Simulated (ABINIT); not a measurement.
Write the native input for ABINIT 10.8.3 (patched build) that does the following.

```
Task                : equation of state
Functional          : LDA
Potentials or basis : JTH PAW LDA v2.0
Cutoff              : 626 eV
k mesh              : 7 × 7 × 7
Occupations         : fermi-dirac, width 0.05 eV
Spin                : no spin polarisation
Fine-grid cutoff    : 1224.51 eV
```

TaF3:

```xyz
4
Lattice="3.9012 0.0000 0.0000 0.0000 3.9012 0.0000 0.0000 0.0000 3.9012" Properties=species:S:1:pos:R:3 pbc="T T T"
Ta    0.0000    0.0000    0.0000
F     0.0000    0.0000    1.9506
F     0.0000    1.9506    0.0000
F     1.9506    0.0000    0.0000
```

These files were run (other wordings do the same):

run.abi

```
ndtset 7
getwfk -1
scalecart1 3*0.9795861087
scalecart2 3*0.9864848297
scalecart3 3*0.9932883884
scalecart4 3*1.0000000000
scalecart5 3*1.0066227096
scalecart6 3*1.0131594038
scalecart7 3*1.0196128224

pp_dirpath "./"
pseudos "Ta.LDA_PW-JTH.xml, F.LDA_PW-JTH.xml"

acell 3*1.0
rprim
     7.3721995574     0.0000000000     0.0000000000
     0.0000000000     7.3721995574     0.0000000000
     0.0000000000     0.0000000000     7.3721995574
ntypat 2
znucl 73 9
natom 4
typat 1 2 2 2
xred
     0.0000000000     0.0000000000     0.0000000000
     0.0000000000     0.0000000000     0.5000000000
     0.0000000000     0.5000000000     0.0000000000
     0.5000000000     0.0000000000     0.0000000000

ecut 625.861884 eV
pawecutdg 45.0
pawovlp 30

kptopt 1
ngkpt 7 7 7
nshiftk 1
shiftk 0.0 0.0 0.0

ixc 7

nband 21
occopt 3
tsmear 0.05 eV

nstep 100
tolvrs 1.0e-9

iomode 3
prtwf 1
prtden 0
prteig 0
prtebands 0
enunit 1
```

Potentials or basis: JTH PAW LDA v2.0.

Launch:

```console
$ abinit run.abi > log 2>&1
```

It gave:

```json
{
 "Equilibrium volume": "16.32 Å³/atom (rough: see the caveat)",
 "Bulk modulus": "122 GPa (rough)"
}
```

Caveat: pressures at fixed basis lie under the slope of the energies; the minimum lies near or beyond the end of the volumes run; the atomic spheres overlap.

Wall time 2.9 min on 1 thread of Arm Neoverse V2 (shared host), peak memory 0.15 GiB.
